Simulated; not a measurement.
# Rock salt type: a series of compounds of groups 3 and 15

Computed with DFT PBE, scalar-relativistic, plane waves, PAW. All cells share a 420 eV cutoff and Γ-centred k meshes spaced about 0.3 Å⁻¹ or finer (0.25 for metals, 2π included). Spin is collinear in cells that carry moments; the others ran without spin or lost their moments.

Energies over the elements count from the elements' standard structures at the same level (N₂ as a molecule), with no fitted energy shifts.

All take the rock salt type, Fm-3m (No. 225), relaxed alike; it needn't be the stable form of each. The radius is the mean covalent radius; ΔX is the difference between the highest and lowest Pauling electronegativity.

| compound | source | radius (Å) | ΔX | a (Å) | V (Å³/atom) | shortest distance (Å) | gap on mesh (eV) | ΔE_f (eV/atom) | over the lowest form computed (meV/atom) | forms computed | moments |
| --- | --- | --- | --- | --- | --- | --- | --- | --- | --- | --- | --- |
| LuN | COD | 1.290 | 1.77 | 4.762 | 13.50 | 2.38 | 0 | -1.76 | 0 | 1 | none |
| GdN | COD | 1.335 | 1.84 | 4.984 | 15.48 | 2.49 | 0 | -1.56 | 0 | 1 | parallel, 6.9 μB |
| ScAs | COD | 1.445 | 0.82 | ? | ? | ? | ? | ? | ? | ? | ? |
| LuAs | Materials Project | 1.530 | 0.91 | 5.697 | 23.12 | 2.85 | 0 | -1.44 | 0 | 1 | none |
| YSb | COD | 1.645 | 0.83 | 6.204 | 29.85 | 3.10 | 0 | -1.18 | 0 | 1 | none |

Task: Fit the lattice constant a against the radius and estimate it for ScAs.

Result: Over the 4 rows the mean radius is 1.45000 Å and the mean lattice constant a is 5.4117 Å. The sums of products of deviations are S_xx = 0.08325 and S_xy = 0.3305, so the slope is 0.3305/0.08325 = 3.97 (r = 1.00, rms misfit 0.025 Å). At 1.445 Å the line gives 5.4117 + (3.97) × (1.445 − 1.45000) = 5.392 Å. The computed value is 5.483 Å, so the line is off by -0.091 Å, more than the largest miss among the fitted rows (0.032 Å). Series like this were kept mostly where the rows, the open one included, follow a line; many others don't.

The computed row in full:

| compound | source | radius (Å) | ΔX | a (Å) | V (Å³/atom) | shortest distance (Å) | gap on mesh (eV) | ΔE_f (eV/atom) | over the lowest form computed (meV/atom) | forms computed | moments |
| --- | --- | --- | --- | --- | --- | --- | --- | --- | --- | --- | --- |
| ScAs | COD | 1.445 | 0.82 | 5.483 | 20.61 | 2.74 | 0 | -1.38 | 0 | 1 | none |

These runs have no spin–orbit coupling, which can matter for Sb. The zero gap of LuN Fm-3m, GdN Fm-3m may come from the functional, which often closes small gaps. The reference form of As is held partly by dispersion forces, which this level lacks. The 4f shell of Gd is treated without a Hubbard U, which places its levels poorly. Another magnetic order may lie lower. Some structure types and database cells were kept out of the candidates from the start, so a known form may be missing.
